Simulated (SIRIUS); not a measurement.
## CsAu under changes of volume

One of the cells (39.372 Å³/atom); the others are scaled copies at fixed shape and fractional positions:

```xyz
2
Lattice="4.2862 0.0000 0.0000 0.0000 4.2862 0.0000 0.0000 0.0000 4.2862" Properties=species:S:1:pos:R:3 pbc="T T T"
Au    0.0000    0.0000    0.0000
Cs    2.1431    2.1431    2.1431
```

- Program: SIRIUS 7.10.0
- Functional: PBEsol
- Potentials or basis: PseudoDojo 0.4.1 PBEsol standard (scalar relativistic)
- Cutoff: 1054 eV
- Density cutoff: 4214 eV
- k mesh: 6 × 6 × 6
- Occupations: fermi-dirac, width 0.05 eV
- Spin: no spin polarisation

| volume (Å³/atom) | energy over the lowest point (meV/atom) | pressure (GPa) | gap on the mesh (eV) |
| --- | --- | --- | --- |
| 36.284 | 0.00 | -0.1 | 0.81 |
| 37.056 | ? | ? | ? |
| 37.828 | 4.02 | -0.7 | 0.87 |
| 39.372 | 12.54 | -1.1 | 0.93 |
| 40.144 | 18.14 | -1.2 | 0.96 |
| 40.916 | 24.48 | -1.4 | 0.98 |

Problem. What does the run at 37.056 Å³/atom give?

Solution. Energy over the lowest point 1.37 meV/atom; pressure -0.4 GPa; gap on the mesh 0.84 eV.

Worked out: A Birch-Murnaghan fit of order 3 (a polynomial in V^(-2/3)) to the other rows has its minimum at 35.94 Å³/atom, just outside them, with B0 = V·E''(V) = 15.0 GPa and B' = 5.3. It gives 1.37 meV/atom at 37.056 Å³/atom, against the run's 1.37, and -dE/dV = -0.4 GPa, against -0.4. A straight line through the other rows of the gap, of slope 1.44 eV per unit of ln V, gives 0.84 eV, against the run's 0.84.

Energies are extrapolated to zero smearing.

Caveats: spin-orbit coupling is left out, which moves the levels of the heavy elements.

A mesh can miss the band edges.

Cost: 6 timed runs behind this (PBEsol single point; inputs of 2 atoms) took 71 to 74 s of wall time each (median 72 s), on one thread of Arm Neoverse V1. The hosts were shared with other jobs, which can slow a run.
